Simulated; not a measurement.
**ZnCdSeS under changes of volume**

One of the cells (24.940 Å³/atom); the others are scaled copies at fixed shape and fractional positions:

```
Cd Se Zn S
1.0
     4.10752    0.00000    0.00000
    -2.05376    3.55722    0.00000
     0.00000    0.00000    6.82765
Cd Se Zn S
1 1 1 1
Cartesian
  0.0000 0.0000 3.5297
  0.0000 2.3715 2.4140
  0.0000 2.3715 6.7560
  0.0000 0.0000 6.0900
```

The cell comes from a database or a generator and needn't be the stable form of this composition.

| Item | Value |
| --- | --- |
| Program | unnamed code |
| Functional | LDA |
| Potentials or basis | built-in PAW |
| Cutoff | 420 eV (not typed: the program's choice for these potentials) |
| k mesh | 8 × 8 × 4 |
| Occupations | fermi-dirac, width 0.05 eV |
| Spin | no spin polarisation |

```tsv
volume (Å³/atom)	energy over the lowest point (meV/atom)	pressure (GPa)	gap on the mesh (eV)	largest force (eV/Å)
23.444	0.00	-2.2	0.51	0.032
23.943	8.78	-3.4	0.45	0.046
24.442	21.03	-4.4	0.40	0.072
24.940	36.35	-5.4	0.34	0.095
25.439	54.38	-6.2	0.29	0.123
25.938	74.80	-6.9	0.24	0.151
26.437	?	?	?	?
```

Q: What does the run at 26.437 Å³/atom give?

A: Energy over the lowest point 97.32 meV/atom; pressure -7.5 GPa; gap on the mesh 0.19 eV; largest force 0.176 eV/Å.

Worked out: A Birch-Murnaghan fit of order 3 (a polynomial in V^(-2/3)) to the other rows has no minimum within the range. It gives 97.31 meV/atom at 26.437 Å³/atom, against the run's 97.32, and -dE/dV = -7.5 GPa, against -7.5. A straight line through the other rows of the gap, of slope -2.67 eV per unit of ln V (its deformation potential), extrapolates to 0.19 eV, against the run's 0.19.

Energies are extrapolated to zero smearing.

Caveats: the PAW data sets come from PBE, with cores solved anew for the run's functional, which leaves a small shift of forces and pressure.

Spin-orbit coupling on Cd, Se is left out.

Timing: 7 timed runs behind this (LDA single point; inputs of 4 atoms) needed 5.2 to 7.3 s of wall time each (median 5.6 s), on one thread of Intel Xeon at 2.3 GHz. Launch command: `dft run input.yaml --threads 1 --pin off --max-ram 3584MiB --backend cpu --events-out ev --progress --plain --runs-dir out`. The hosts were shared, so the times are rough. The program was a development build.
